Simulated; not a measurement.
**BW2: the effect of functional**

The system is BW2.

```
CELL_PARAMETERS angstrom
-2.78400 2.78400 2.37200
2.78400 -2.78400 2.37200
2.78400 2.78400 -2.37200
ATOMIC_POSITIONS crystal
W 0.83080 0.66920 0.50000
W 0.33080 0.83080 0.16160
W 0.16920 0.33080 0.50000
W 0.66920 0.16920 0.83840
B 0.75000 0.75000 0.00000
B 0.25000 0.25000 0.00000
```

Alike in all runs:

```yaml
Program: an electronic-structure code
Task: band structure
Potentials_or_basis: built-in PAW
k_mesh: 5 × 5 × 5
Occupations: fermi-dirac, width 0.05 eV
Spin: no spin polarisation
```

```csv
functional,cutoff,pressure (GPa),largest force (eV/Å)
LDA,420 eV (not typed: the program's choice for these potentials),-9.2,0.12
PBE,420 eV (not typed: the program's choice for these potentials),4.8,0.15
PBEsol,420 eV (not typed: the program's choice for these potentials),-3.4,0.16
RPBE,420 eV (not typed: the program's choice for these potentials),8.8,0.16
revPBE,420 eV (not typed: the program's choice for these potentials),7.7,0.16
BLYP,420 eV (not typed: the program's choice for these potentials),15.4,0.09
r2SCAN,500 eV (not typed: the program's choice for these potentials),?,?
```

Question: What does the run with functional r2SCAN give?

Answer: Pressure 0.2 GPa; largest force 0.14 eV/Å.

Caveats: the PAW data sets come from PBE, with cores solved anew for the run's functional, which leaves a small shift of forces and pressure (some runs).

Wall times with 6 atoms in the input: PBE band structure, 11 s; PBEsol band structure, 12 s; RPBE band structure, 12 s; BLYP band structure, 12 s; LDA band structure, 19 s; revPBE band structure, 19 s; r2SCAN band structure, 25 s. They ran on 2 threads of Arm Neoverse N1. Each time covers all that its run computed. The hosts were shared, so the times are rough. The program was a development build.
